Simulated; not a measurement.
The calculation used DFT PBE+D3(BJ), scalar-relativistic, plane waves, PAW.

Structure of MoPbO₄:

```
Mo Pb O
1.0
    -2.73135    2.73135    6.07679
     2.73135   -2.73135    6.07679
     2.73135    2.73135   -6.07679
Mo Pb O
2 2 8
Cartesian
  2.7314 0.0000 3.0384
  0.0000 0.0000 6.0768
  0.0000 2.7314 3.0384
  0.0000 0.0000 0.0000
  4.0134 -0.7539 2.0536
  0.7539 1.2821 5.0920
  1.4493 0.7539 2.0536
  1.9774 1.4493 -0.9847
  1.4493 3.4853 0.9847
  1.9774 -1.2821 4.0231
  1.2821 -0.7539 7.0615
  3.4853 1.2821 4.0231
```

Settings: cutoff 420 eV, Γ-centred mesh 6×6×6 on the computed 12-atom cell, Gaussian smearing of 0.02 eV; no spin polarisation.

Levels along Γ–X–P–N–Γ–M–S | S0–Γ | X–R | G–M, in eV from a zero inside the gap, sorted by energy at each point. Points in fractions of the primitive reciprocal vectors: Γ (0.000 0.000 0.000), X (0.000 0.000 0.500), P (0.250 0.250 0.250), N (0.000 0.500 0.000), M (0.500 0.500 -0.500), S (0.301 0.699 -0.301), S0 (-0.301 0.301 0.301), R (-0.101 0.101 0.500), G (0.500 0.500 -0.101).
```
point k (1/Å, with 2π) band 49  band 50  band 51  band 52  band 53  band 54  band 55
    Γ             0.000    -2.24    -2.10    -2.10    -2.06     1.65     2.06     2.35
    -             0.407    -2.46    -2.30    -2.16    -1.55     1.78     1.83     2.04
    X             0.813    -2.44    -2.44    -1.52    -1.52     1.98     1.98     2.23
    -             0.943    -2.44    -2.44    -1.52    -1.52     1.98     1.98     2.24
    P             1.072    -2.44    -2.44    -1.51    -1.51     1.98     1.98     2.24
    -             1.359    -2.49    -2.35    -1.90    -1.42     1.57     2.06     2.21
    N             1.647    -2.40    -2.39    -2.05    -1.51     1.37     1.93     2.21
    -             1.962    -2.35    -2.23    -2.17    -1.85     1.66     2.03     2.16
    Γ             2.277    -2.24    -2.10    -2.10    -2.06     1.65     2.06     2.35
    -             2.536    -2.40    -2.17    -2.15    -2.15     1.78     2.15     2.28
    M             2.794    -2.35    -2.35    -2.17    -2.17     2.20     2.20     2.28
    -             3.024    -2.41    -2.26    -2.19    -2.10     2.01     2.06     2.27
    S             3.253    -2.29    -2.27    -2.13    -1.70     1.51     1.90     2.25
   S0             3.253    -2.29    -2.27    -2.13    -1.70     1.51     1.90     2.25
    -             3.599    -2.43    -2.26    -2.18    -1.68     1.58     2.07     2.08
    Γ             3.945    -2.24    -2.10    -2.10    -2.06     1.65     2.06     2.35
    X             3.945    -2.44    -2.44    -1.52    -1.52     1.98     1.98     2.23
    -             4.027    -2.50    -2.40    -1.56    -1.52     1.91     2.02     2.25
    R             4.109    -2.53    -2.37    -1.64    -1.55     1.83     2.03     2.28
    G             4.109    -2.53    -2.37    -1.64    -1.55     1.83     2.03     2.28
    -             4.433    -2.33    -2.27    -2.15    -1.95     1.85     2.13     2.28
    M             4.758    -2.35    -2.35    -2.17    -2.17     2.20     2.20     2.28
```

Spin-orbit coupling is left out, which matters for the bands of heavy elements.

Cost: 1 run of about 1.9 core-minutes, on Intel Xeon Platinum 8488C (Sapphire Rapids) (shared hosts).